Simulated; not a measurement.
Input and command of a calculation (plane waves; scalar-relativistic PAW potentials unless the input names others):

```yaml
crystal:
  lattice:
    - [3.0143502137, 0.0, 0.0]
    - [-1.5071751068, 2.610503861, 0.0]
    - [0.0, 0.0, 2.6014029513]
  atoms:
    - { symbol: W, position: [0.0, 0.0, 0.0] }
    - { symbol: C, position: [0.6666666667, 0.3333333333, 0.5] }
basis:
  ecutwfc: 420
kpoints:
  mp_grid: { grid: [24, 24, 22] }
hamiltonian:
  xc: pbesol
scf:
  occupations: { method: gaussian, width: 0.15 }
  mixing: { algorithm: broyden, beta: 1.0, ndim: 1, preconditioner: none }
  max_iter: 75
output:
  forces: true
  eigenvalues: true
  stress: true
```

```bash
dft run input.yaml --threads 2 --pin off --max-ram 5120MiB --backend cpu --events-out ev --progress --plain --runs-dir out
```

Abridged log:
```
Basis set: ecut = 420 eV, 393 PW (Γ), exchange–correlation on 48×48×36 points (8 copies of the dense FFT grid, shifted against one another)
Bands: 13, of which v1, the nominal top of the filled ones, is band 9 counted from 1 (8 counted from 0)
Symmetry: 12 space group operations
k-points: 732 of 12672 (time reversal used)
SCF iter   1: F=—  HF=-10503.250230 eV  |F-HF|=—  |Δ(HF+E_count)|=         —  Δρ=1.53e-2  dr2=4.59e-2  ethr=1.77e-3  ⟨swp⟩=5.1  Hψ=46380  notcnv=0
SCF iter   2: F=—  HF=-10503.287567 eV  |F-HF|=—  |Δ(HF+E_count)|=   3.73e-2  Δρ=2.65e-2  dr2=1.91e-1  ethr=2.55e-4  ⟨swp⟩=2.0  Hψ=22036  notcnv=0  defer=11  κ⁻¹=1.0e0(r=1)
SCF iter   3: F=—  HF=-10503.240072 eV  |F-HF|=—  |Δ(HF+E_count)|=   4.75e-2  Δρ=3.48e-3  dr2=3.13e-3  ethr=2.55e-4  ⟨swp⟩=2.0  Hψ=16178  notcnv=0  defer=11  κ⁻¹=1.0e0(r=1)
SCF iter   4: F=—  HF=-10503.239326 eV  |F-HF|=—  |Δ(HF+E_count)|=   7.47e-4  Δρ=1.41e-3  dr2=4.73e-4  ethr=1.74e-5  ⟨swp⟩=2.7  Hψ=18975  notcnv=0  defer=8  κ⁻¹=1.0e0(r=1)
SCF iter   5: F=—  HF=-10503.239179 eV  |F-HF|=—  |Δ(HF+E_count)|=   1.47e-4  Δρ=9.92e-4  dr2=2.71e-4  ethr=2.63e-6  ⟨swp⟩=2.1  Hψ=14948  notcnv=0  defer=8  κ⁻¹=1.0e0(r=1)
SCF iter   6: F=—  HF=-10503.239372 eV  |F-HF|=—  |Δ(HF+E_count)|=   1.93e-4  Δρ=1.95e-3  dr2=1.05e-3  ethr=1.50e-6  ⟨swp⟩=2.5  Hψ=15814  notcnv=0  defer=8  κ⁻¹=1.0e0(r=1)
SCF iter   7: F=—  HF=-10503.239109 eV  |F-HF|=—  |Δ(HF+E_count)|=   2.64e-4  Δρ=1.38e-4  dr2=4.74e-6  ethr=1.50e-6  ⟨swp⟩=2.1  Hψ=13558  notcnv=0  defer=8  κ⁻¹=1.0e0(r=1)
SCF iter   8: F=—  HF=-10503.239108 eV  |F-HF|=—  |Δ(HF+E_count)|=   8.98e-7  Δρ=8.97e-5  dr2=2.14e-6  ethr=2.63e-8  ⟨swp⟩=2.0  Hψ=15466  notcnv=0  κ⁻¹=1.0e0(r=1)
SCF iter   9: F=—  HF=-10503.239107 eV  |F-HF|=—  |Δ(HF+E_count)|=   3.60e-7  Δρ=8.75e-5  dr2=2.12e-6  ethr=1.19e-8  ⟨swp⟩=2.9  Hψ=15977  notcnv=0  κ⁻¹=1.0e0(r=1)
SCF iter  10: F=—  HF=-10503.239107 eV  |F-HF|=—  |Δ(HF+E_count)|=   2.71e-7  Δρ=5.85e-5  dr2=9.04e-7  ethr=1.18e-8  ⟨swp⟩=2.0  Hψ=13187  notcnv=0  κ⁻¹=1.0e0(r=1)
SCF iter  11: F=-10503.239107 eV  HF=-10503.239107 eV  |F-HF|=2.88e-8  |Δ(HF+E_count)|=   2.47e-7  Δρ=1.13e-5  dr2=3.51e-8  ethr=5.56e-10  ⟨swp⟩=3.5  Hψ=38440  notcnv=0
SCF 1 converged in 11 iterations: F = -10503.239107 eV  dr2 = 3.51e-8
SCF converged after 11 iterations
Stability not checked: this state was not tested for a lower state beside it, because the mixer in use, unlike msr1, does not test its closes by its own steps (another_mixer; see scf.mixing.algorithm and scf.lower_state_search)
Free energy (F): -10503.239107 eV
Harris-Foulkes:  -10503.239107 eV  (|F-HF|=2.88e-8)
Internal energy: -10503.234341 eV  (E = F + TS)
E sigma→0 (E₀):  -10503.236724 eV
Entropy (-TS):   -0.004766 eV (-2.383 meV/atom)
Fermi energy:    20.905358 eV
--- Forces (eV/Å), atoms counted from 1 ---
  atom   1  W      0.00000000     0.00000000     0.00000000
  atom   2  C      0.00000000     0.00000000     0.00000000
--- Stress (GPa, compression-positive) ---
      -19.346435       0.000000       0.000000
        0.000000     -19.346435       0.000000
        0.000000       0.000000      75.881104
  P = ⅓ Tr σ = 12.3961 GPa (123.961 kbar)
```

One setting here is unusual or wrong in general: mixing far too strong (scf.mixing: not typed → {"algorithm": "broyden", "beta": 1.0, "ndim": 1, "preconditioner": "none"}). For this cell it did little harm to the result: the run converged in 11 SCF iterations (reference: 6) with an energy at zero smearing within 0.01 meV/atom of the reference's, pressure 12.40 GPa, largest force 0.000 eV/Å, no gap on the mesh. A reference run from the same start on usual settings converged with pressure 12.40 GPa, largest force 0.000 eV/Å, no gap on the mesh.

The run took 13 s on 2 threads of Intel(R) Xeon(R) Platinum 8259CL CPU @ 2.50GHz (Skylake/Cascade Lake), on a shared host, peak memory 0.57 GiB.